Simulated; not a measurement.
# Ir on a mismatched substrate

Method: DFT r2SCAN, scalar-relativistic, plane waves, PAW. (500 eV cutoff, 20×20×14 k-mesh, Gaussian smearing of 0.10 eV, no spin polarisation)

Reference structure (relaxed):

```xyz
2
Lattice="1.9221 1.9221 0.0000 -1.9221 1.9221 0.0000 0.0000 0.0000 3.8442" Properties=species:S:1:pos:R:3 pbc="T T T"
Ir    0.0000    0.0000    0.0000
Ir    0.0000    1.9221    1.9221
```

The a-b plane is strained alike in both directions, as on a substrate, while c and the atoms relax within the symmetry that the strain leaves. Stress is positive in compression; energies are free energies at the smearing used, per atom. In a metal the modulus and the response of c depend on the k mesh and the smearing, and in simple metals such as Al they can be off by tens of per cent.

Spin–orbit coupling is left out, which can shift energies with elements as heavy as these.

| strain (%) | c (Å) | σ in plane (GPa) | ΔE (meV/atom) |
| --- | --- | --- | --- |
| -3.0 | 3.9383 | 23.97 | 60.61 |
| -2.0 | 3.9054 | 15.32 | 26.08 |
| -1.0 | 3.8746 | 7.25 | 6.24 |
| +0.0 | 3.8442 | -0.04 | 0.00 |
| +1.0 | 3.8151 | -6.65 | 6.07 |
| +2.0 | 3.7856 | -12.51 | 23.20 |
| +3.0 | 3.7565 | -17.76 | 50.27 |

**Question.** Get the biaxial modulus twice, from the stresses and from the energies of the innermost pair.

**Answer.** From stress: M = −Δσ/Δε = (7.25 − (-6.65)) / 0.020 = 695 GPa. Two in-plane directions each store σε/2, so the energy density is Mε²: M = (mean ΔE)/(V ε²) = 6.16 meV / (14.202 Å³ × 0.010²) × 0.16022 GPa Å³/meV = 695 GPa. The two agree.

**Question.** How well does Mε², with M from the stresses, predict the outermost points?

**Answer.** 55.4 meV predicted against 60.6 computed at -3.0 %; 55.4 meV predicted against 50.3 computed at +3.0 %. Compression costs more than stretching, the usual sign of bonds that stiffen as they shorten.

**Question.** How does c respond, and up to what thickness can a film with 1 % or 2 % misfit stay coherent on a thick substrate?

**Answer.** c answers with ε_c = −0.77 ε. In an isotropic solid that ratio is 2ν/(1 − ν), so ν = r/(2 + r) = 0.28. A film of thickness h stores Mε²h per area, 69.5 mJ/m² per nm at 1 %. The Matthews–Blakeslee balance for pure edge misfit dislocations, h = b/(8πf(1 + ν)) × (ln(h/b) + 1), with b taken as the in-plane vector a = 2.72 Å, solved by iteration, gives 2.8 nm at f = 1 % and 1.0 nm at 2 %. This is an isotropic estimate in which the moduli cancel; the real Burgers vector, glide system, anisotropy and slow kinetics can shift it by a factor of a few, mostly upward.

Iridium strongly resists biaxial strain, as expected for a metal whose 5d band is filled mainly through its bonding states. The extended 5d orbitals overlap well, and their directional character makes changes of bond angle costly as well as changes of length. This fits the modest response of c, which falls far short of conserving volume, so the film is dilated under tension and compressed under misfit of the opposite sign.

The in-plane stress changes less with each step from compression to tension. Stiffer short bonds account for part of this, but stretching the plane while c shrinks also leads from fcc towards bcc along the Bain path, where the energy curve must eventually flatten. Both effects probably contribute, and the table can't separate them.

The small critical thicknesses shouldn't be read as a consequence of iridium's stiffness, since a stiffer film also makes its dislocations more costly. At 2 % misfit the limit is only a few atomic layers, where a continuum description of the dislocation and the neglect of surface and interface energies become doubtful.

Wall times with 2 atoms in the input, where recorded: r2SCAN single point, 27 s on one thread of Intel Xeon Platinum 8259CL (Skylake/Cascade Lake); r2SCAN cell relaxation (6 runs), 1.7 to 3.2 min each on one thread of Intel Xeon Platinum 8488C (Sapphire Rapids). Launch command: `dft run input.yaml --threads 1 --pin off --max-ram 2560MiB --backend cpu --events-out ev --progress --plain --runs-dir out`. This isn't a like-for-like benchmark. The hosts were shared, so the times are rough. The program was a development build.
